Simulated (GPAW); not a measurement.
# ZrB (Fm-3m) in GPAW: further runs

The runs below take ZrB through band structure, equation of state, with PBEsol, LDA.

Program: GPAW 26.7.0. These are calculated values, not measurements. Logs are shortened: lines on timing, memory, paths and dates and some standing lists are left out, and cuts for length are marked. The log counts tension as positive stress, the text compression.

### Step 1. The structure

Symmetry: Fm-3m, No. 225, cubic system. The conventional cell has a = 4.650 Å, b = 4.650 Å, c = 4.650 Å, α = 90.00°, β = 90.00°, γ = 90.00°. Zr (site symmetry m-3m) has 6 B at 2.33 Å as nearest neighbours. B (site symmetry m-3m) is surrounded by 6 Zr at 2.33 Å.

### Step 2. Band structure, PBEsol

Input file run.py:

```python
from ase import Atoms
from ase.dft.bandgap import bandgap
from ase.io import write
from ase.units import GPa
from gpaw import GPAW, PW, setup_paths

setup_paths.insert(0, '.')

atoms = Atoms(['Zr', 'B'],
              cell=[[0.0, 2.325, 2.325],
                    [2.325, 0.0, 2.325],
                    [2.325, 2.325, 0.0]],
              scaled_positions=[[0.0, 0.0, 0.0],
                                [0.5, 0.5, 0.5]],
              pbc=True)

calc = GPAW(mode=PW(800),
            xc='PBEsol',
            kpts={'size': (10, 10, 10), 'gamma': True},
            occupations={'name': 'fermi-dirac', 'width': 0.05},
            nbands=17,
            convergence={'density': 1e-05, 'energy': 1e-05},
            maxiter=150,
            txt='gpaw.txt')
atoms.calc = calc
energy = atoms.get_potential_energy()
forces = atoms.get_forces()
stress = atoms.get_stress()
calc.write('gs.gpw')
write('result.traj', atoms)
print(f'Energy: {energy:.6f} eV')
print('Forces (eV/A):')
print(forces.round(4))
print('Stress (GPa):', (stress / GPa).round(3))
print('Fermi level:', round(calc.get_fermi_level(), 4), 'eV')
print(f'Gap: {bandgap(calc)[0]:.4f} eV, direct: {bandgap(calc, direct=True)[0]:.4f} eV')

path = atoms.cell.bandpath('GXWKGLUWLK,UX', npoints=60, eps=1e-4)
bs_calc = calc.fixed_density(kpts=path, symmetry='off', nbands=26,
                             convergence={'bands': 'CBM+6.0', 'eigenstates': 1e-6}, txt='bands.txt')
bs = bs_calc.band_structure()
bs.write('bs.json')
print(f'Gap on the path: {bandgap(bs_calc)[0]:.4f} eV')
```

Potentials or basis: PAW data sets generated in the run's folder for this functional, pw.

Run with:

```
$ gpaw-setup -f PBEsol B Zr
$ OMP_NUM_THREADS=1 python run.py
```

gpaw.txt:

```text
__  _  _
 | _ |_)|_||  |
 |__||  | ||/\| - 26.7.0

Input parameters:
  mode=PW(ecut=800.0),
  convergence={'density': 1e-05, 'energy': 1e-05},
  kpts=MonkhorstPack(size=(10, 10, 10), gamma=True),
  maxiter=150,
  nbands=17,
  occupations=Occupations(name='fermi-dirac', width=0.05),
  xc=XC(name='PBEsol')

Diagonalizing LCAO Hamiltonian
Converting LCAO to pw mode

               B

       Zr

Atoms  # Å, Bohr magnetons
|   | symbol |        x |        y |        z |    initial magnetic moments |
|---|--------|----------|----------|----------|-----------------------------|
| 0 |     Zr | 0.000000 | 0.000000 | 0.000000 | ( 0.0000,  0.0000,  0.0000) |
| 1 |      B | 2.325000 | 2.325000 | 2.325000 | ( 0.0000,  0.0000,  0.0000) |

Unit cell  # Å
| periodic |        x |        y |        z |  lengths |    angles |
|----------|----------|----------|----------|----------|-----------|
|      yes | 0.000000 | 2.325000 | 2.325000 | 3.288047 | 60.000000 |
|      yes | 2.325000 | 0.000000 | 2.325000 | 3.288047 | 60.000000 |
|      yes | 2.325000 | 2.325000 | 0.000000 | 3.288047 | 60.000000 |

Number of symmetries: 48
Symmetry operations  # r_c * U_cc + t_c -> r_c
|    | kind |            matrix            |
|----|------|------------------------------|
|  0 |  σ   |  1, 0, 0,  1, 0,-1,  1,-1, 0 |
|  1 |  C2  |  1, 0, 0,  1,-1, 0,  1, 0,-1 |
|  2 |  E   |  1, 0, 0,  0, 1, 0,  0, 0, 1 |
|  3 |  σ   |  1, 0, 0,  0, 0, 1,  0, 1, 0 |
|  4 |  C4  |  1, 0,-1,  1, 0, 0,  1,-1, 0 |
|  5 |  S6  |  1, 0,-1,  1,-1, 0,  1, 0, 0 |
|  6 |  σ   |  1, 0,-1,  0, 1,-1,  0, 0,-1 |
|  7 |  C3  |  1, 0,-1,  0, 0,-1,  0, 1,-1 |
|  8 |  S6  |  1,-1, 0,  1, 0, 0,  1, 0,-1 |
|  9 |  C4  |  1,-1, 0,  1, 0,-1,  1, 0, 0 |
| 10 |  C3  |  1,-1, 0,  0,-1, 1,  0,-1, 0 |
| 11 |  σ   |  1,-1, 0,  0,-1, 0,  0,-1, 1 |
| 12 |  σ   |  0, 1, 0,  1, 0, 0,  0, 0, 1 |
| 13 |  C4  |  0, 1, 0,  0, 1,-1, -1, 1, 0 |
| 14 |  C3  |  0, 1, 0,  0, 0, 1,  1, 0, 0 |
| 15 |  S6  |  0, 1, 0, -1, 1, 0,  0, 1,-1 |
| 16 |  C2  |  0, 1,-1,  1, 0,-1,  0, 0,-1 |
| 17 |  σ   |  0, 1,-1,  0, 1, 0, -1, 1, 0 |
| 18 |  S4  |  0, 1,-1,  0, 0,-1,  1, 0,-1 |
| 19 |  C4  |  0, 1,-1, -1, 1, 0,  0, 1, 0 |
| 20 |  C3  |  0, 0, 1,  1, 0, 0,  0, 1, 0 |
| 21 |  σ   |  0, 0, 1,  0, 1, 0,  1, 0, 0 |
| 22 |  S6  |  0, 0, 1,  0,-1, 1, -1, 0, 1 |
| 23 |  C4  |  0, 0, 1, -1, 0, 1,  0,-1, 1 |
| 24 |  S4  |  0, 0,-1,  1, 0,-1,  0, 1,-1 |
| 25 |  C3  |  0, 0,-1,  0, 1,-1,  1, 0,-1 |
| 26 |  C2  |  0, 0,-1,  0,-1, 0, -1, 0, 0 |
| 27 |  S6  |  0, 0,-1, -1, 0, 0,  0,-1, 0 |
| 28 |  S4  |  0,-1, 1,  1,-1, 0,  0,-1, 0 |
| 29 |  C4  |  0,-1, 1,  0, 0, 1, -1, 0, 1 |
| 30 |  C2  |  0,-1, 1,  0,-1, 0,  1,-1, 0 |
| 31 |  σ   |  0,-1, 1, -1, 0, 1,  0, 0, 1 |
| 32 |  C3  |  0,-1, 0,  1,-1, 0,  0,-1, 1 |
| 33 |  S6  |  0,-1, 0,  0, 0,-1, -1, 0, 0 |
| 34 |  S4  |  0,-1, 0,  0,-1, 1,  1,-1, 0 |
| 35 |  C2  |  0,-1, 0, -1, 0, 0,  0, 0,-1 |
| 36 |  C2  | -1, 1, 0,  0, 1, 0,  0, 1,-1 |
| 37 |  S6  | -1, 1, 0,  0, 1,-1,  0, 1, 0 |
| 38 |  S4  | -1, 1, 0, -1, 0, 1, -1, 0, 0 |
| 39 |  C3  | -1, 1, 0, -1, 0, 0, -1, 0, 1 |
| 40 |  S6  | -1, 0, 1,  0, 0, 1,  0,-1, 1 |
| 41 |  C2  | -1, 0, 1,  0,-1, 1,  0, 0, 1 |
| 42 |  C3  | -1, 0, 1, -1, 1, 0, -1, 0, 0 |
| 43 |  S4  | -1, 0, 1, -1, 0, 0, -1, 1, 0 |
| 44 |  C2  | -1, 0, 0,  0, 0,-1,  0,-1, 0 |
| 45 |  i   | -1, 0, 0,  0,-1, 0,  0, 0,-1 |
| 46 |  σ   | -1, 0, 0, -1, 1, 0, -1, 0, 1 |
| 47 |  C2  | -1, 0, 0, -1, 0, 1, -1, 1, 0 |

BZ-sampling:
  Number of BZ points: 1000
  Number of IBZ points: 47

  Monkhorst-Pack size: [10, 10, 10]
  Monkhorst-Pack shift: [0.05, 0.05, 0.05]

K-points  # in reciprocal-cell coordinates
|     |                                coordinates |     weight |
|-----|--------------------------------------------|------------|
|   0 | (  0.00000000,   0.00000000,   0.00000000) | 0.00100000 |
|   1 | (  0.10000000,   0.10000000,   0.00000000) | 0.00600000 |
|   2 | (  0.10000000,   0.10000000,   0.10000000) | 0.00800000 |
|   3 | (  0.20000000,   0.10000000,   0.10000000) | 0.01200000 |
|   4 | (  0.20000000,   0.20000000,   0.00000000) | 0.00600000 |
|   5 | (  0.20000000,   0.20000000,   0.10000000) | 0.02400000 |
|   6 | (  0.20000000,   0.20000000,   0.20000000) | 0.00800000 |
|   7 | (  0.30000000,   0.20000000,   0.10000000) | 0.02400000 |
|   8 | (  0.30000000,   0.20000000,   0.20000000) | 0.02400000 |
|   9 | (  0.30000000,   0.30000000,   0.00000000) | 0.00600000 |
| ... |                                            |            |
|  46 | (  0.50000000,   0.50000000,   0.50000000) | 0.00400000 |

Plane wave coefficients: 1308
Cutoff: 800.0 eV

Spin-components: 1 (collinear spins)
Bands:           17
Projectors:      11
Spin-degeneracy: 2
Datatype:        complex128

Parallelization:
  kpt:    1
  domain: 1
  band:   1

Density:
  Valence electrons: 15.0
  Components: 1
  Grid points: [24 24 24]
  Charge: 0.0  # |e|

Potential:
  Grid points: [24 24 24]

species:
  Zr:
    name:    Zirconium
    Z:       40.0
    valence: 12
    core:    28
    charge:  0.0  # [|e|]
    compensation charges:
      type: gauss
      rc: 0.40  # [Å]
      lmax: 2
    cutoffs:
      filter: 2.39  # [Å]
      core: 1.59  # [Å]
    projectors
    | kind |    occ | energy [eV] | rcut [Å] |
    |------|--------|-------------|----------|
    |   4s |  2.000 |     -54.429 |    1.323 |
    |   5s |  2.000 |      -4.463 |    1.323 |
    |   4p |  6.000 |     -32.434 |    1.334 |
    |   5p |  0.000 |      -1.454 |    1.334 |
    |   4d |  2.000 |      -3.613 |    1.244 |
    |    d |        |      23.598 |    1.244 |

    Using partial waves for Zr as LCAO basis

  B:
    name:    Boron
    Z:       5.0
    valence: 3
    core:    2
    charge:  0.0  # [|e|]
    compensation charges:
      type: gauss
      rc: 0.20  # [Å]
      lmax: 2
    cutoffs:
      filter: 1.14  # [Å]
      core: 1.42  # [Å]
    projectors
    | kind |    occ | energy [eV] | rcut [Å] |
    |------|--------|-------------|----------|
    |   2s |  2.000 |      -9.361 |    0.635 |
    |   2p |  1.000 |      -3.555 |    0.635 |
    |    s |        |      17.850 |    0.635 |
    |    p |        |      23.657 |    0.635 |
    |    d |        |       0.000 |    0.635 |

    Using partial waves for B as LCAO basis

Reference energy: -98503.708226  # eV

eigensolver:
  PPCG
  Converge bands: occupied
  niter=2

density mixing:
  MSR1-Mixer
  Pratt-step length: 0.05
  Maximum mixing coefficient: 0.75
  Old densities: 10
  SVD Regularization: 0.005
  Good broyden scale: 1.0
  Trust region scale: 1.0
  Backstep threshold: 4.0
  History deletion threshold: 6.0
  Fourier metric: weight=20.0, sigma=0.015

occupation numbers:
  Fermi-Dirac:
    width: 0.0500  # eV

poisson solver:
  ecut: 6400.0  # eV

xc functional:
  name: PBEsol with 2 nearest neighbor stencil

convergence criteria:
[... 6 lines left out ...]
|iter     | |      energy | eigst |  dens |
|---------|-|-------------|-------|-------|
|iter:   1| |  -16.360643 | +0.21 |       |
|iter:   2| |  -16.164485 | -1.70 | -0.99 |
|iter:   3| |  -15.569006 | -1.26 | -1.05 |
|iter:   4| |  -15.576536 | -3.49 | -1.90 |
|iter:   5| |  -15.579485 | -4.07 | -2.18 |
|iter:   6| |  -15.579486 | -6.15 | -3.64 |
|iter:   7| |  -15.579486c| -7.70c| -4.24 |
|iter:   8| |  -15.579486c| -8.94c| -4.77 |
|iter:   9| |  -15.579486c| -9.98c| -5.92c|

Converged in 9 steps
Energy contributions relative to reference atoms: (reference = -98503.708226)

Energy contributions:
  Kinetic:          25.644433
  Coulomb:         -22.661740
  Zero:              0.405086
  External:          0.000000
  Xc:              -18.963221
  Entropy:          -0.008090
  Spinorbit:         0.000000
  ----------------------------
  Free energy:     -15.583531
  Extrapolated:    -15.579486

dipole moment: (-16.954349, -16.954349, -16.954349)  # |e|*Ang

Fermi level: 9.973
Eigenvalues  # (at kpt = [0.000, 0.000, 0.000])
| band index |      eig [eV] | occ [0-2] |
|------------|---------------|-----------|
|          0 |       -36.685 |     2.000 |
|          1 |       -14.466 |     2.000 |
|          2 |       -14.466 |     2.000 |
|          3 |       -14.466 |     2.000 |
|          4 |         1.660 |     2.000 |
|          5 |        11.866 |     0.000 |
|          6 |        11.866 |     0.000 |
|          7 |        11.866 |     0.000 |
|          8 |        13.683 |     0.000 |
|          9 |        13.683 |     0.000 |
|         10 |        13.819 |     0.000 |
|         11 |        13.819 |     0.000 |
|         12 |        13.819 |     0.000 |
|        ... |               |           |
|         16 |        33.774 |     0.000 |

No gap
No difference between direct/indirect transitions

Forces  # eV/Ang
|        x |       y |       z |
|----------|---------|---------|
| -0.00000 | 0.00000 | 0.00000 |  # Zr   0
|  0.00000 | 0.00000 | 0.00000 |  # B    1

Stress tensor  # eV/Ang^3
|         x |         y |         z |
|-----------|-----------|-----------|
| -0.178287 |  0.000000 |  0.000000 |
|  0.000000 | -0.178287 |  0.000000 |
|  0.000000 |  0.000000 | -0.178287 |

# Writing to gs.gpw (mode='')
```

It took 48 s on 1 thread of Arm Neoverse V2, shared host; peak memory 0.25 GiB.

What came out:

```yaml
Free_energy: -15.5835 eV
Pressure: 28.6 GPa
Band_gap_along_the_path: none (metal or under the smearing width)
```

Levels at the corners of the path, in eV from the Fermi level:
| point | band 6 | band 7 | band 8 | band 9 | band 10 | band 11 |
| --- | --- | --- | --- | --- | --- | --- |
| Γ | 1.89 | 1.89 | 1.89 | 3.71 | 3.71 | 3.85 |
| X | -1.15 | -0.29 | 2.57 | 2.57 | 5.50 | 6.93 |
| W | -0.97 | -0.97 | -0.96 | 5.20 | 5.20 | 6.94 |
| K | -1.75 | -0.71 | 0.30 | 3.20 | 6.03 | 7.28 |
| Γ | 1.89 | 1.89 | 1.89 | 3.71 | 3.71 | 3.85 |
| L | -3.56 | -1.40 | -1.40 | 5.76 | 5.76 | 7.36 |
| U | -1.75 | -0.71 | 0.30 | 3.20 | 6.03 | 7.28 |
| W | -0.97 | -0.97 | -0.96 | 5.20 | 5.20 | 6.94 |
| L | -3.56 | -1.40 | -1.40 | 5.76 | 5.76 | 7.36 |
| K | -1.75 | -0.71 | 0.30 | 3.20 | 6.03 | 7.28 |
| U | -1.75 | -0.71 | 0.30 | 3.20 | 6.03 | 7.28 |
| X | -1.15 | -0.29 | 2.57 | 2.57 | 5.50 | 6.93 |

Caveat: the pressure on the cell as given is tens of GPa.

### Step 3. Band structure, LDA

Changes to run.py since step 2:

```diff
@@ -4,5 +4,3 @@
 from ase.units import GPa
-from gpaw import GPAW, PW, setup_paths
-
-setup_paths.insert(0, '.')
+from gpaw import GPAW, PW
 
@@ -17,3 +15,3 @@
 calc = GPAW(mode=PW(800),
-            xc='PBEsol',
+            xc='LDA',
             kpts={'size': (10, 10, 10), 'gamma': True},
```

Potentials or basis: the program's PAW data sets (release 1.2.1) made for this functional, pw.

Run with:

```
$ OMP_NUM_THREADS=1 python run.py
```

Run time: 45 s. Hardware: 1 thread of Arm Neoverse V2, shared host; peak memory 0.25 GiB.

The run converged. Its results:

```
Free energy             : -16.2621 eV
Pressure                : 24.1 GPa
Band gap along the path : none (metal or under the smearing width)
```

Levels at the corners of the path, in eV from the Fermi level:
```tsv
point	band 5	band 6	band 7	band 8	band 9	band 10	band 11	band 12
Γ	-8.23	1.89	1.89	1.89	3.71	3.71	3.80	3.80
X	-6.36	-1.12	-0.25	2.55	2.55	5.49	6.89	6.89
W	-5.36	-0.96	-0.94	-0.94	5.17	5.17	6.90	8.33
K	-5.53	-1.72	-0.68	0.29	3.19	6.00	7.24	9.26
Γ	-8.23	1.89	1.89	1.89	3.71	3.71	3.80	3.80
L	-4.18	-3.45	-1.40	-1.40	5.73	5.73	7.31	8.34
U	-5.53	-1.72	-0.68	0.29	3.19	6.00	7.24	9.26
W	-5.36	-0.96	-0.94	-0.94	5.17	5.17	6.90	8.33
L	-4.18	-3.45	-1.40	-1.40	5.73	5.73	7.31	8.34
K	-5.53	-1.72	-0.68	0.29	3.19	6.00	7.24	9.26
U	-5.53	-1.72	-0.68	0.29	3.19	6.00	7.24	9.26
X	-6.36	-1.12	-0.25	2.55	2.55	5.49	6.89	6.89
```

(Part 1 of 2 ends here.)
